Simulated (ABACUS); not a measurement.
**CsI under changes of volume**

One of the cells (59.551 Å³/atom); the others are scaled copies at fixed shape and fractional positions:

```
Cs I
1.0
     0.00000    3.90508    3.90508
     3.90508    0.00000    3.90508
     3.90508    3.90508    0.00000
Cs I
1 1
Direct
  0.00000 0.00000 0.00000
  0.50000 0.50000 0.50000
```

The cell comes from a database or a generator and needn't be the stable form of this composition.

```yaml
Program: ABACUS 3.10.1
Functional: PBE
Potentials_or_basis: PseudoDojo NC SR 0.4.1 PBE standard
Cutoff: 966 eV
Density_cutoff: 3864 eV
Basis: plane waves
k_mesh: 6 × 6 × 6
Occupations: fermi-dirac, width 0.05 eV
Spin: no spin polarisation
```

```csv
volume (Å³/atom),energy over the lowest point (meV/atom),pressure (GPa),gap on the mesh (eV)
55.978,10.34,0.8,4.03
57.169,5.40,0.5,3.99
58.360,2.15,0.3,3.94
59.551,?,?,?
60.742,0.00,0.0,3.86
61.933,0.78,-0.2,3.82
63.124,2.60,-0.3,3.78
```

Question: What does the run at 59.551 Å³/atom give?

Answer: Energy over the lowest point 0.41 meV/atom; pressure 0.1 GPa; gap on the mesh 3.90 eV.

Worked out: A Birch-Murnaghan fit of order 3 (a polynomial in V^(-2/3)) to the other rows has its minimum at 60.53 Å³/atom with B0 = V·E''(V) = 8.2 GPa and B' = 5.1. It gives 0.41 meV/atom at 59.551 Å³/atom, against the run's 0.41, and -dE/dV = 0.1 GPa, against 0.1. A straight line through the other rows of the gap, of slope -2.09 eV per unit of ln V (its deformation potential), gives 3.90 eV, against the run's 3.90.

Energies are extrapolated to zero smearing.

Caveats: spin-orbit coupling is left out, which moves the levels of the heavy elements.

Timing: 7 timed runs behind this (PBE equation of state; inputs of 2 atoms) needed 10 to 11 s of wall time each (median 11 s), on 4 MPI ranks of Intel Xeon Platinum 8488C (Sapphire Rapids). Launch command: `OMP_NUM_THREADS=1 mpirun -np 4 abacus > log`. The hosts were shared with other jobs.
